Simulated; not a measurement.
Electron masses and the choice of a transistor channel

Plane-wave DFT, PBE, scalar-relativistic PAW potentials, cutoff 420 eV, no spin-orbit coupling; no spin polarisation. Relaxed crystals whose conduction band edge is a single valley at Γ; masses by central differences along the Cartesian axes of the standard setting.

| crystal | gap (eV) | gap kind | m_x | m_y | m_z (mₑ) |
| --- | --- | --- | --- | --- | --- |
| Ga₂O₃ (C2/m) | 2.01 | indirect | 0.22 | 0.231 | 0.211 |
| ZnS (P6_3mc) | 2.08 | direct | 0.179 | 0.179 | 0.157 |
| MgO (Fm-3m) | 4.46 | direct | 0.337 | 0.337 | 0.337 |
| ZnO (P6_3mc) | 0.74 | direct | 0.137 | 0.137 | 0.138 |
| GaPO₄ (P3_121) | 4.42 | indirect | 0.529 | 0.528 | 0.49 |
| CdSe (P6_3mc) | 0.54 | direct | 0.0602 | 0.0602 | 0.0578 |

Task: Take a film 7 nm thick, normal along z, current along x, at 300 K. Work out the injection velocity, the density-of-states capacitance and the confinement shift.

Result: For a non-degenerate gas v_T = √(2k_BT/πm_x) = 5.38×10⁶ cm/s ÷ √(m_x/mₑ); one valley with both spins has C_Q = e²√(m_x m_y)/πħ² = 66.9 μF/cm² × √(m_x m_y)/mₑ; hard walls lift the first subband by ħ²π²/(2m_z t²) = 376 meV nm² ÷ (t² m_z/mₑ).
| crystal | v_T (10⁷ cm/s) | C_Q (μF/cm²) | shift (meV) |
| --- | --- | --- | --- |
| Ga₂O₃ (C2/m) | 1.15 | 15.1 | 36 |
| ZnS (P6_3mc) | 1.27 | 12.0 | 49 |
| MgO (Fm-3m) | 0.93 | 22.5 | 23 |
| ZnO (P6_3mc) | 1.45 | 9.2 | 56 |
| GaPO₄ (P3_121) | 0.74 | 35.4 | 16 |
| CdSe (P6_3mc) | 2.19 | 4.0 | 133 |

Task: With a gate oxide of 1 nm equivalent thickness (3.45 μF/cm²), which gives the most current per gate overdrive in the ballistic limit?

Result: The gate capacitance is the series value C_G = 1/(1/C_ox + 1/C_Q), and the current goes as C_G v_T: CdSe (P6_3mc) 1.00, ZnO (P6_3mc) 0.89, ZnS (P6_3mc) 0.84, Ga₂O₃ (C2/m) 0.79, MgO (Fm-3m) 0.68, GaPO₄ (P3_121) 0.57 (relative). For an isotropic mass C_G v_T peaks where C_Q = C_ox, at about 0.05 mₑ. The lightest mass wins here, since its C_Q of 4.0 μF/cm² costs less than its speed gains. C_Q is the degenerate value and v_T the non-degenerate one; at high drain bias only forward-going states fill, which halves C_Q, while degeneracy raises the velocity, so values within about 10 % of each other aren't ranked. Scattering and the charge centroid are left out, and so are side valleys, which confinement lifts less and can make the lowest. Members with gaps over 3 eV here are hard to dope and contact. Where the shift is under 25 meV (MgO (Fm-3m), GaPO₄ (P3_121)) higher subbands (the second lies three shifts above the first) fill in part at 300 K, so C_Q is larger than given. Semilocal functionals give gaps too small and so, as a rule, masses too light.

Cost: about 24 core-minutes for the runs cited, on Intel Xeon Platinum 8488C (Sapphire Rapids), Intel Xeon Platinum 8259CL (Skylake/Cascade Lake), AMD EPYC 9R45 (Zen 5) and other processors (shared hosts).